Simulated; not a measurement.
Relaxed (001) slab cut from Hf2S (space group P6_3/mmc (No. 194)); the slab's formula is Hf2S, its outer planes Hf (top) and Hf (bottom):

```xyz
12
Lattice="3.3882 0.0000 0.0000 -1.6941 2.9342 0.0000 0.0000 0.0000 36.2348" Properties=species:S:1:pos:R:3 pbc="T T T"
Hf    0.0000    1.9562    7.5529
S     0.0000    0.0000    9.2677
Hf    0.0000    1.9562   11.0113
Hf    1.6941    0.9781   13.4041
S     0.0000    0.0000   15.1666
Hf    1.6941    0.9781   16.9287
Hf    0.0000    1.9562   19.3061
S     0.0000    0.0000   21.0682
Hf    0.0000    1.9562   22.8307
Hf    1.6941    0.9781   25.2235
S     0.0000    0.0000   26.9671
Hf    1.6941    0.9781   28.6819
```

Theory: DFT PBE, scalar-relativistic, plane waves, PAW. Settings: cutoff 420 eV, Γ-centred mesh 12×12×1 on the computed 12-atom cell, Gaussian smearing of 0.10 eV; no spin polarisation. The cell repeats along c with a dipole correction in the vacuum.

The potential is the smooth part; its values at the atoms depend on the PAW datasets.

(1) How does the plane-averaged electrostatic potential energy of an electron run along c, counted from the Fermi level?

Spin-orbit coupling is left out, which matters for the bands of heavy elements.

## Answers

(1) (z (Å), V (eV)): (2.68, 4.37), (2.98, 4.37), (3.28, 4.37), (3.58, 4.37), (3.88, 4.36), (4.18, 4.34), (4.47, 4.31), (4.77, 4.24), (5.07, 4.12), (5.37, 3.88), (5.67, 3.43), (5.96, 2.61), (6.26, 1.17), (6.56, -1.40), (6.86, -5.81), (7.16, -10.15), (7.46, -11.97), (7.75, -11.79), (8.05, -9.50), (8.35, -5.89), (8.65, -5.68), (8.95, -7.57), (9.25, -8.05), (9.54, -7.71), (9.84, -5.89), (10.14, -5.21), (10.44, -8.61), (10.74, -11.49), (11.03, -12.01), (11.33, -10.54), (11.63, -6.60), (11.93, -2.20), (12.23, -0.76), (12.53, -2.65), (12.82, -7.24), (13.12, -10.87), (13.42, -12.07), (13.72, -11.31), (14.02, -8.15), (14.31, -4.98), (14.61, -6.07), (14.91, -7.84), (15.21, -8.14), (15.51, -7.53), (15.81, -5.43), (16.10, -5.60), (16.40, -9.33), (16.70, -11.82), (17.00, -11.99), (17.30, -10.15), (17.60, -5.89), (17.89, -1.84), (18.19, -1.01), (18.49, -3.56), (18.79, -8.27), (19.09, -11.36), (19.38, -12.15), (19.68, -10.90), (19.98, -7.35), (20.28, -4.87), (20.58, -6.59), (20.88, -7.99), (21.17, -8.10), (21.47, -7.18), (21.77, -5.03), (22.07, -6.22), (22.37, -10.01), (22.67, -11.95), (22.96, -11.72), (23.26, -9.38), (23.56, -4.80), (23.86, -1.27), (24.16, -1.06), (24.45, -4.17), (24.75, -8.87), (25.05, -11.55), (25.35, -12.01), (25.65, -10.35), (25.95, -6.65), (26.24, -5.00), (26.54, -7.00), (26.84, -7.99), (27.14, -7.94), (27.44, -6.75), (27.74, -5.15), (28.03, -7.61), (28.33, -10.95), (28.63, -12.10), (28.93, -11.36), (29.23, -8.23), (29.52, -3.39), (29.82, 0.07), (30.12, 1.99), (30.42, 3.08), (30.72, 3.69), (31.02, 4.02), (31.31, 4.19), (31.61, 4.28), (31.91, 4.33), (32.21, 4.35), (32.51, 4.36), (32.81, 4.37), (33.10, 4.37), (33.40, 4.37)

The vacuum level lies 4.38 eV above the Fermi level.

Cost: 1 run of about 9.7 core-minutes, on AMD EPYC 7R43 (Zen 3) (shared hosts).